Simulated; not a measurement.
## Property card for SbS

Theory: DFT PBE, scalar-relativistic, plane waves, PAW.

Plane waves to 420 eV, a k mesh through Γ of 20×20×20 on the computed 2-atom cell and Gaussian smearing (0.10 eV); no spin polarisation.

The structure is relaxed at this level of theory with its symmetry kept, and needn't be the ground state of this composition.

```
CELL_PARAMETERS angstrom
-1.78338 2.29172 2.86688
1.78338 -2.29172 2.86688
1.78338 2.29172 -2.86688
ATOMIC_POSITIONS crystal
Sb 0.50000 0.00000 0.50000
S 0.00000 0.50000 0.50000
```

| Quantity | Value |
| --- | --- |
| Space group | Immm (No. 71) |
| Volume per atom | 23.43 Å³ |
| Formation energy from the elements' standard states (uncorrected) | +0.042 eV/atom |
| Kohn–Sham band gap | none (metal) |
| Density of states at the Fermi level | 1.1 states/eV per cell |
| Orbital (Löwdin) character within 0.5 eV of the Fermi level | Sb 5p 72 %, S 3p 17 % |
| Bader charge by site (e) | Sb (1 in the cell) 0.79, S (1 in the cell) -0.79 |

Spin-orbit coupling is left out, which matters for the bands of heavy elements.

Another cell of SbS relaxed alike, in P-1, lies 96 meV/atom lower, so this cell isn't the stable form at this level.

The cell was found from a structure generator's guess, not taken from experiment. Löwdin shares on free-atom orbitals overweight diffuse shells.

Wall times, where recorded: PBE single point (2 atoms), 2.5 min; PBE cell relaxation (2 runs, 2 to 4 atoms), 6.2 to 28 min each. They ran on one thread of AMD EPYC (Zen 3). Launch command: `dft run input.yaml --threads 1 --pin off --max-ram 2560MiB --backend cpu --events-out ev --progress --plain --runs-dir out`. This isn't a like-for-like benchmark. The hosts were shared, so the times are rough. The program was a development build.
